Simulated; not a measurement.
## TiRu, one cell by several methods

```
CELL_PARAMETERS angstrom
3.06700 0.00000 0.00000
0.00000 3.06700 0.00000
0.00000 0.00000 3.06700
ATOMIC_POSITIONS crystal
Ti 0.50000 0.50000 0.50000
Ru 0.00000 0.00000 0.00000
```

Atoms are numbered in the order listed.

Conventional cell: a = 3.067 Å, b = 3.067 Å, c = 3.067 Å, α = 90.00°, β = 90.00°, γ = 90.00°. Around Ti (atom 1) lie 8 Ru at 2.66 Å. Around Ru (atom 2) lie 8 Ti at 2.66 Å.

The cell is COD entry 1527977, as deposited and not checked against the literature; nothing was relaxed.

All numbers are computed: DFT, PBE, PAW with the program's default frozen-core files, scalar-relativistic; DFT, PBE, all-electron PAW with datasets made for the crystal, scalar-relativistic; DFT, PBE, all-electron LAPW, scalar-relativistic.

For PAW: a Γ-centred 12×12×12 k mesh, Fermi–Dirac smearing of 0.05 eV, cutoff 420 eV, no spin polarisation. The crystal-made all-electron datasets (AE datasets) take a cutoff of 320 eV at this cell. LAPW targets a basis error of 0.5 meV/atom. The runs share mesh, smearing and spin set-up. Plane-wave (PAW) pressures include the program's estimate of the Pulay term.

Stress and pressure are positive in compression.

Levels count from the Fermi level.

| quantity | PAW | AE datasets | LAPW |
| --- | --- | --- | --- |
| pressure (GPa) | 3.15 | 3.10 | 3.09 |
| highest filled level at R (eV) | -1.462 | -1.462 | -1.462 |
| lowest empty level at R (eV) | 0.545 | 0.547 | 0.548 |
| highest filled level at Γ (eV) | -1.526 | -1.524 | -1.524 |
| lowest empty level at Γ (eV) | 1.489 | 1.492 | 1.491 |

PAW's pressure differs from the LAPW value by +0.05 GPa. Datasets made for the crystal and LAPW share parts of one code, so their agreement isn't an independent check.

Timing: 3 timed runs behind this (inputs of 2 atoms) took 18 to 43 s of wall time each, on one thread of Arm Neoverse V1. Launch command: `dft run input.yaml --threads 1 --pin off --max-ram 2048MiB --backend cpu --events-out ev --progress --plain --runs-dir out`. The hosts were shared, and the program was a development build.
